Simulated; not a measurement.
**AgB$_{2}$ under pressure**

The calculation used DFT PBEsol, scalar-relativistic, plane waves, PAW. (420 eV cutoff, 18×18×10 k-mesh, Gaussian smearing of 0.10 eV, no spin polarisation)

The relaxed crystal:

```
Ag B
1.0
     3.00598    0.00000    0.00000
    -1.50299    2.60325    0.00000
     0.00000    0.00000    3.94848
Ag B
1 2
Direct
  0.00000 0.00000 0.00000
  0.33333 0.66667 0.50000
  0.66667 0.33333 0.50000
```

Cell and atoms are relaxed at each pressure within the symmetry of the start, at zero temperature, so transitions that lower the symmetry aren't seen. The k-mesh given is that at zero pressure and may differ at others. a, b and c are the lengths of the cell vectors above.

| P (GPa) | V (Å³/atom) | V/V0 | a (Å) | b (Å) | c (Å) |
| --- | --- | --- | --- | --- | --- |
| -3 | 10.51 | 1.020 | 3.020 | 3.020 | 3.990 |
| 0 | 10.30 | 1.000 | 3.006 | 3.006 | 3.948 |
| 3 | 10.12 | 0.982 | 2.993 | 2.993 | 3.911 |
| 8 | 9.85 | 0.956 | 2.974 | 2.974 | 3.857 |
| 15 | 9.52 | 0.925 | 2.949 | 2.949 | 3.794 |
| 30 | 8.98 | 0.872 | 2.906 | 2.906 | 3.684 |
| 60 | 8.22 | 0.798 | 2.838 | 2.838 | 3.537 |

What bulk modulus and pressure derivative fit these points?

A third-order Birch–Murnaghan fit gives B0 = 160 GPa and B0' = 4.5.

Which cell vector or vectors give way most up to 60 GPa?

c: the changes are a -5.6 %, b -5.6 %, c -10.4 %.

Cost: 7 of the runs behind this (inputs of 3 atoms) took 21 to 38 s of wall time each (median 25 s), on one thread of Arm Neoverse V1 or Arm Neoverse V2. Of these: PBEsol cell relaxation, 21 s. Launch command of the longest: `dft run input.yaml --threads 1 --pin off --max-ram 2560MiB --backend cpu --events-out ev --progress --plain --runs-dir out`. The hosts were shared, and the program was a development build.
